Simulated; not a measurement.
# Calculated with an electronic-structure code: AlCl$_{3}$, settings compared

Input:

```yaml
crystal:
  lattice:
    - [2.94493, 5.096114, 0.0]
    - [2.94493, -5.096114, 0.0]
    - [1.917471, 0.0, -5.814918]
  atoms:
    - { symbol: Cl, position: [0.42689, 0.06951, 0.2248] }
    - { symbol: Cl, position: [0.93049, 0.57311, 0.7752] }
    - { symbol: Cl, position: [0.57311, 0.93049, 0.7752] }
    - { symbol: Cl, position: [0.06951, 0.42689, 0.2248] }
    - { symbol: Cl, position: [0.2147, 0.2147, 0.7737] }
    - { symbol: Cl, position: [0.7853, 0.7853, 0.2263] }
    - { symbol: Al, position: [0.1662, 0.8338, 0.0] }
    - { symbol: Al, position: [0.8338, 0.1662, 0.0] }
  symmetry: { tolerance: 0.0003 }
kpoints:
  mp_grid: { grid: [4, 4, 3], shift: [0, 0, 0] }
magnetization:
  spin_polarized: false
scf:
  occupations: { method: fermi_dirac, width: 0.0569 }
hamiltonian:
  pseudopotentials: { kind: paw }
  xc: pbe
basis:
  ecutwfc: 420
output:
  forces: true
  stress: true
  eigenvalues: true
```

The command:

```bash
dft run input.yaml --threads 1 --pin off --max-ram 2560MiB --backend cpu --events-out ev --progress --plain --runs-dir out
```

Origin of the cell: a database entry, scaled a little.

Output of this run (shortened):

```
Pseudopotentials: kind: paw
Pseudopotential: Cl, paw, valence charge 7, recommended cutoff 420 eV (normal), Cl.paw
Pseudopotential: Al, paw, valence charge 3, recommended cutoff 420 eV (normal), Al.paw
Functional definition: PBE
  exchange = pbe_x(kappa = kappa, mu = beta*pi^2/3)
  correlation = pbe_c(beta = beta)
Crystal: 8 atoms, lattice volume = 174.537 Å³
Basis set: ecut = 420 eV, 3367 PW (Γ), exchange–correlation on 80×80×90 points (8 copies of the dense FFT grid, shifted against one another)
Bands: 32, of which v1, the nominal top of the filled ones, is band 24 counted from 1 (23 counted from 0)
Symmetry: 4 space group operations
Space group: C2/m (ITA 12), of the structure as read, at distance tolerance 1.7e-3 Å
k-points: 17 of 48
[… 4 lines left out …]
Initial density: superposition of atomic densities (neutral atoms: chi_scale 0, normalization atom), corrected by the library's trained network
Functional: x = pbe(κ = 0.804, μ = 0.219515), c = pbe(β = 0.066725)
SCF iter   1: F=—  HF=-7563.930571 eV  Δρ=1.06e-3  dr2=8.26e-4  defer=10
SCF iter   2: F=—  HF=-7563.931332 eV  Δρ=7.01e-4  dr2=1.03e-3  defer=18
SCF iter   3: F=—  HF=-7563.931229 eV  Δρ=4.18e-4  dr2=2.96e-4  defer=18
SCF iter   4: F=—  HF=-7563.931410 eV  Δρ=1.12e-4  dr2=3.86e-5  defer=3
SCF iter   5: F=—  HF=-7563.931400 eV  Δρ=3.40e-5  dr2=4.05e-6  defer=3
SCF iter   6: F=-7563.931400 eV  HF=-7563.931400 eV  Δρ=5.18e-6  dr2=6.46e-8
SCF 1 converged in 6 iterations: F = -7563.931400 eV  dr2 = 6.46e-8
SCF converged after 6 iterations
Free energy (F): -7563.931400 eV
Harris-Foulkes:  -7563.931400 eV  (|F-HF|=1.19e-8)
Internal energy: -7563.931400 eV  (E = F + TS)
E sigma→0 (E₀):  -7563.931400 eV
Fermi energy:    4.979321 eV
--- Per-component energies (eV) ---
  E_band       = -128.256382
  E_kinetic    = 1024.043969
  E_local      = -1560.528275  (includes V_loc(G=0)·N_el)
  E_nonlocal   = 189.262569
  E_hartree    = 501.072415
  E_xc         = -726.052880
  E_vxc        = -795.420055  (∫ρ·V_xc dr)
  E_paw        = -4889.811093  (= ΣΔE_a)
  E_vpaw       = 12.238077  (= ΣTr[D̂ρ^β])
  E_aug_tail   = 0.000539  (compensation charges beyond the density's cutoff)
  E_ewald      = -2101.918644
  E_smearing   = -0.000000  (= −TS)
  Σ components = -7563.931400   (vs F -7563.931400, Δ=0.00e0)
--- Forces (eV/Å), atoms counted from 1 ---
  atom   1  Cl     0.085181    -0.139960    -0.298007
  atom   2  Cl    -0.085181    -0.139960     0.298007
  atom   3  Cl    -0.085181     0.139960     0.298007
  atom   4  Cl     0.085181     0.139960    -0.298007
  atom   5  Cl     0.188097     0.000000     0.346042
  atom   6  Cl    -0.188097     0.000000    -0.346042
  atom   7  Al     0.000000     0.055563     0.000000
  atom   8  Al     0.000000    -0.055563     0.000000
  max |Σ_I F_I| component: 0.00e0 eV/Å
--- Stress (GPa, compression-positive) ---
        3.805554       0.000000       0.041046
        0.000000       3.903181       0.000000
        0.041048       0.000000       4.081160
  P = ⅓ Tr σ = 3.9300 GPa (39.300 kbar)
```

The same input was run again with these changes:

1. `accuracy` default → medium; `scf.lower_state_search` default → "off"; `scf.convergence.dr2_threshold` default → 1.0e-11
2. `hamiltonian.dispersion` default → d3bjatm
3. `scf.occupations.width` 0.0569 → 0.025; typed moments: none
4. `accuracy` default → medium

| run | end | SCF iterations | P (GPa) | max force component (eV/Å) | gap on mesh (eV) | moment (μB) | ΔE(σ→0) (meV/atom) |
| --- | --- | --- | --- | --- | --- | --- | --- |
| base | converged | 6 | 3.93 | 0.346 | 5.36 | – | 0 |
| 1 | converged | 10 | 3.93 | 0.346 | 5.36 | – | 0.00 |
| 2 | converged | 6 | 2.40 | 0.349 | 5.36 | – | – |
| 3 | converged | 6 | 3.93 | 0.346 | 5.36 | – | 0.00 |
| 4 | converged | 6 | 3.93 | 0.346 | 5.36 | – | 0.00 |

Energies are compared only where functional, datasets, charge and starting cell are the same.

The base run took 2.6 s on 1 thread of Intel(R) Xeon(R) 6975P-C (Granite Rapids), with other jobs on the host, peak memory 0.46 GiB, from the program's own first density.
